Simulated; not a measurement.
## E(q) of TiAu (Pmma)

The geometry is a structure from the Materials Project, held fixed and not relaxed.

Settings: PBE, 6×9×8 k mesh, Fermi–Dirac smearing of 0.03 eV. PAW means the program on its default frozen-core files. Site moments are integrated in spheres about the atoms.

The first input and its command:

```yaml
crystal:
  lattice:
    - [4.61507137, 0.0, 0.0]
    - [0.0, 2.9551944, 0.0]
    - [0.0, 0.0, 4.947513]
  atoms:
    - { symbol: Ti, position: [0.25, 0.0, 0.82019051], spin: 0.7, spin_axis: [1.0, 0.0, 0.0] }
    - { symbol: Ti, position: [0.75, 0.0, 0.17980949], spin: 0.7, spin_axis: [1.0, 0.0, 0.0] }
    - { symbol: Au, position: [0.25, 0.5, 0.32411048] }
    - { symbol: Au, position: [0.75, 0.5, 0.67588952] }
magnetization:
  noncollinear: true
  spin_spiral: { q: [0.0, 0.0, 0.0] }
kpoints:
  mp_grid: { grid: [6, 9, 8] }
scf:
  occupations: { method: fermi_dirac, width: 0.03 }
  lower_state_search: "off"
hamiltonian:
  xc: pbe
  pseudopotentials: { kind: paw }
output:
  eigenvalues: false
```

Command: `dft run input.yaml --threads 2 --pin off --max-ram 6144MiB --backend cpu --events-out ev --progress --plain --runs-dir out`

The input for «spiral at 0.5 of the way from Γ to Z» by PAW differs from it in these lines, output keys apart:

```diff
-  spin_spiral: { q: [0.0, 0.0, 0.0] }
+  spin_spiral: { q: [0.0, 0.0, 0.25] }
```

Flat spirals without spin–orbit coupling: moments start in the xy plane and turn about z by q·R from cell to cell, and their directions inside a cell are free. q runs from Γ to Z = (0.000, 0.000, 0.500) in reciprocal cell vectors. Energies count from each method's run at q = 0. Each q is a vector of the k mesh, and the mesh is shifted by q/2 where needed, so that both spin components are sampled on the same points as at q = 0. In the program a GGA is taken by the program's default for non-collinear spins.

```csv
fraction of Γ–Z,q (1/Å),ΔF PAW (meV/cell),"largest moment, PAW (μB)"
0.000,0.000,0.0,0.74
0.250,0.159,-3.9,0.75
0.500,0.317,-10.0,0.77
0.750,0.476,-17.5,0.78
1.000,0.635,-20.6,0.79
```

The lowest point lies at 1.000 of the way, 20.6 meV/cell under q = 0, so the antiferromagnetic state at the zone boundary wins along this line.

The runs typed with the search for lower states off end where their start leads. Spin–orbit coupling is left out although heavy atoms are present. These are results for the start and cell typed. The real compound can order otherwise, in a larger cell, or not at all, since semilocal functionals at zero temperature often overstate magnetism.

Timing: 5 timed runs behind this (inputs of 4 atoms) took 2.2 to 3.8 min of wall time each (median 2.6 min), on 2 threads of Arm Neoverse V2. The hosts were shared with other jobs. The program was a development build.
